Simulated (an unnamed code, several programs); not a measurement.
A 5-atom cell of CsGeCl3 (R3m) from a materials database, relaxed with PBE in the unnamed code (plane waves, PAW): it is trigonal, R3m (No. 160); conventional cell a = 7.779 Å, c = 9.796 Å, 34.22 Å³ an atom. Cs has 12 Cl at 3.90–4.03 Å; Ge has 3 Cl at 2.40 Å; Cl has 1 Ge at 2.40 Å and 4 Cs at 3.90–4.03 Å. The cell was then scaled with its shape and fractional coordinates held, which makes it stiffer than a relaxed compression. No spin polarisation and no zero-point or thermal motion.

```csv
V (Å³/atom),E (meV/atom)
32.171,9.30
33.198,2.20
34.225,0.00
36.278,7.48
```

Q: Pass a cubic E = c₀ + c₁u + c₂u² + c₃u³, with u = V − 33.968 Å³, through these points.

A: c₀ = 0.13, c₁ = -1.029, c₂ = 2.073, c₃ = -0.1082 (meV and Å³).

Q: Where is the minimum, and what bulk modulus follows?

A: dE/du = 0 at u = +0.253, so V₀ = 34.22 Å³. B = V₀ d²E/dV² = 34.22 × (2c₂ + 6c₃u) = 34.22 × 3.981 = 136 meV/Å³, and 1 meV/Å³ is 0.16022 GPa: 22 GPa. A third-order Birch-Murnaghan fit to all five points gives 34.23 Å³ and 22 GPa.

Q: Predict the energy and the pressure at the withheld volume, 35.252 Å³.

A: With u = +1.284: E ≈ 2.00 meV and P = −dE/dV ≈ -0.60 GPa. The run gives 1.96 meV and, from its stress, -0.60 GPa.

Timing: 5 of the runs behind this (PBE single point; inputs of 5 atoms) needed 2.2 to 2.4 s of wall time each (median 2.2 s), on 2 threads of Arm Neoverse V2. Launch command: `dft run input.yaml --threads 2 --pin off --max-ram 3686MiB --backend cpu --events-out ev --progress --plain --runs-dir out`. The hosts were shared with other jobs. The unnamed code was a development build.
